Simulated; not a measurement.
A calculation with the program of SiOs (ASE script, structure from a CIF):

run.py

```python
import json

import ase.io
import numpy as np

import dft as az

atoms = ase.io.read("SiOs.cif")
atoms.info.pop("occupancy", None)

calculation = (
    az.Crystal.from_ase(atoms)
    .calculation()
    .kpoints(9, 9, 9)
    .functional("r2scan", dispersion="rvv10")
    .pseudopotentials(kind="paw")
    .occupations(method="fermi_dirac", width=0.15)
    .relax(force_tolerance=0.01, max_steps=40, cell=True, stress_tolerance=0.05)
    .forces()
    .stress()
)
outcome = calculation.run(threads=2, events_out="events.jsonl")

report = outcome.report
for line in open("events.jsonl"):
    event = json.loads(line)
    if event["event"] == "scf_iter":
        d = event["data"]
        print(f"SCF {d['iter']:3d}  HF = {d['harris_foulkes_ev']:.6f} eV  dr2 = {d['dr2_ev']:.2e} eV")
    elif event["event"] in ("relax_step", "md_step"):
        d = event["data"]
        print(f"{event['event']} {d['step']:3d}  E = {d['lagrangian_ev']:.6f} eV")
np.set_printoptions(precision=5, suppress=True, linewidth=110)
print("converged:", report["converged"], "after", report["n_iterations"], "iterations")
print(f"free energy {report['free_energy_ev']:.6f} eV, Fermi level {report['fermi_energy_ev']:.4f} eV")
for key in ("band_edges_ev", "magnetization_mub", "site_moments_mub", "site_moments_nc_mub", "forces_ev_ang",
                "stress_gpa"):
    if report.get(key) is not None:
        print(key, np.array(report[key]), sep="\n")
```

File SiOs.cif:

```cif
data_SiOs
_cell_length_a 2.93778900
_cell_length_b 2.93778900
_cell_length_c 2.93778900
_cell_angle_alpha 90.00000000
_cell_angle_beta 90.00000000
_cell_angle_gamma 90.00000000
_space_group_name_H-M_alt 'Pm-3m'
_space_group_name_Hall '-P 4 2 3'
_space_group_IT_number 221
loop_
_space_group_symop_operation_xyz
'x,y,z'
'-x,-y,-z'
'-y,x,z'
'y,-x,-z'
'-x,-y,z'
'x,y,-z'
'y,-x,z'
'-y,x,-z'
'x,-y,-z'
'-x,y,z'
'-y,-x,-z'
'y,x,z'
'-x,y,-z'
'x,-y,z'
'y,x,-z'
'-y,-x,z'
'z,x,y'
'-z,-x,-y'
'z,-y,x'
'-z,y,-x'
'z,-x,-y'
'-z,x,y'
'z,y,-x'
'-z,-y,x'
'-z,x,-y'
'z,-x,y'
'-z,-y,-x'
'z,y,x'
'-z,-x,y'
'z,x,-y'
'-z,y,x'
'z,-y,-x'
'y,z,x'
'-y,-z,-x'
'x,z,-y'
'-x,-z,y'
'-y,z,-x'
'y,-z,x'
'-x,z,y'
'x,-z,-y'
'-y,-z,x'
'y,z,-x'
'-x,-z,-y'
'x,z,y'
'y,-z,-x'
'-y,z,x'
'x,-z,y'
'-x,z,-y'
loop_
_atom_site_label
_atom_site_type_symbol
_atom_site_symmetry_multiplicity
_atom_site_Wyckoff_symbol
_atom_site_fract_x
_atom_site_fract_y
_atom_site_fract_z
_atom_site_occupancy
Os1 Os 1 a 0.0000000000 0.0000000000 0.0000000000 1
Si1 Si 1 b 0.5000000000 0.5000000000 0.5000000000 1
```

Potentials or basis: built-in PAW.

Command:

```bash
$ python run.py
```

The cell comes from a database or a generator and needn't be the stable form of this composition.

Q: Write the same calculation in another form: native input, structure typed inline.

A: As run:

input.yaml

```yaml
crystal:
  lattice:
    - [2.937789, 0.0, 0.0]
    - [0.0, 2.937789, 0.0]
    - [0.0, 0.0, 2.937789]
  atoms:
    - { symbol: Os, position: [0.0, 0.0, 0.0] }
    - { symbol: Si, position: [0.5, 0.5, 0.5] }
hamiltonian:
  xc: r2scan
  pseudopotentials: { kind: paw }
  dispersion: rvv10
kpoints:
  mp_grid: { grid: [9, 9, 9] }
scf:
  occupations: { method: fermi_dirac, width: 0.15 }
output:
  forces: true
  stress: true
relax:
  f_tol: 0.01
  max_steps: 40
  cell: { stress_tol: 0.05 }
```

Potentials or basis: built-in PAW.

The run is started by

```console
$ dft run input.yaml --threads 2 --pin off --max-ram 5120MiB --backend cpu --events-out ev --progress --plain --runs-dir out
```

Both were run:

|  | ASE script, structure from a CIF | native input, structure typed inline |
| --- | --- | --- |
| Relaxed volume | 12.60 Å³/atom | 12.60 Å³/atom |
| Relaxed cell | a = 2.931 Å, b = 2.931 Å, c = 2.931 Å, α = 90.00°, β = 90.00°, γ = 90.00° | a = 2.931 Å, b = 2.931 Å, c = 2.931 Å, α = 90.00°, β = 90.00°, γ = 90.00° |
| Space group after relaxing (to 0.05 Å) | Pm-3m (No. 221) | Pm-3m (No. 221) |
| Energy gained by relaxing | 0.5 meV/atom | 0.5 meV/atom |
| Ionic steps | 4 | 4 |
| Pressure after relaxing | 0.0 GPa | 0.0 GPa |

Keys that steer only the numerical path or the files written may differ.

Caveat: the plane-wave basis is chosen anew once the cell has moved, so the energies of steps on either side of that aren't comparable; the PAW data sets come from PBE, with cores solved anew for the run's functional, which leaves a small shift of forces and pressure.

Run times: of two timed runs behind this (inputs of 2 atoms), the shorter took 4.9 s of wall time and the longer 5.6 s, on 2 threads of Arm Neoverse V2. The hosts were shared with other jobs. The program was a development build.
